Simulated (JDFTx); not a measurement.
Crystal: TiSi.

```
Ti Si
1.0
     3.79895    0.00000    0.00000
     0.00000    1.80670    2.13948
     0.00000   -1.80670    2.13948
Ti Si
1 1
Direct
  0.00000 0.04484 0.04484
  0.50000 0.55666 0.55666
```

The cell comes from a database or a generator and needn't be the stable form of this composition.

```yaml
Program: JDFTx 1.7.0 (patched build)
Task: single point
Functional: PBEsol
Potentials_or_basis: PseudoDojo-SR-PBEsol-0.4.1-standard with smoothed tails
Cutoff: 1143 eV
Density_cutoff: 9143 eV
k_mesh: 7 × 10 × 10
Occupations: fermi-dirac, width 0.05 eV
Spin: no spin polarisation
```

On this cell: pressure -4.5 GPa; largest force 0.042 eV/Å; band gap on the k mesh none (metal or under the smearing width).

The same run follows on a disturbed copy (atoms moved at random, drawn with an rms of 0.05 Å):

```
Ti Si
1.0
     3.79895    0.00000    0.00000
     0.00000    1.80670    2.13948
     0.00000   -1.80670    2.13948
Ti Si
1 1
Direct
  0.00184 0.04529 0.05944
  0.50296 0.55585 0.56563
```

Q: What does the disturbed cell give?

A: The energy (extrapolated to zero smearing) moves by -0.1 meV/atom; pressure -4.5 GPa; largest force 0.067 eV/Å; band gap on the k mesh none (metal or under the smearing width).

Forces on the atoms (eV/Å):
```
Ti   0.035  0.050  0.030
Si  -0.035 -0.050 -0.030
```

Stress tensor (GPa, compression positive):
```
-3.90  0.01  0.01
 0.01 -4.22  0.00
 0.01  0.00 -5.47
```

Time and hardware: of two timed runs behind this (PBEsol single point; inputs of 2 atoms), the shorter took 1.9 min of wall time and the longer 5.6 min, on one thread of Intel Xeon 6975P-C (Granite Rapids). Launch command: `jdftx -c 1 -i TiSi.in -o TiSi.out`. The hosts were shared with other jobs, which can slow a run.
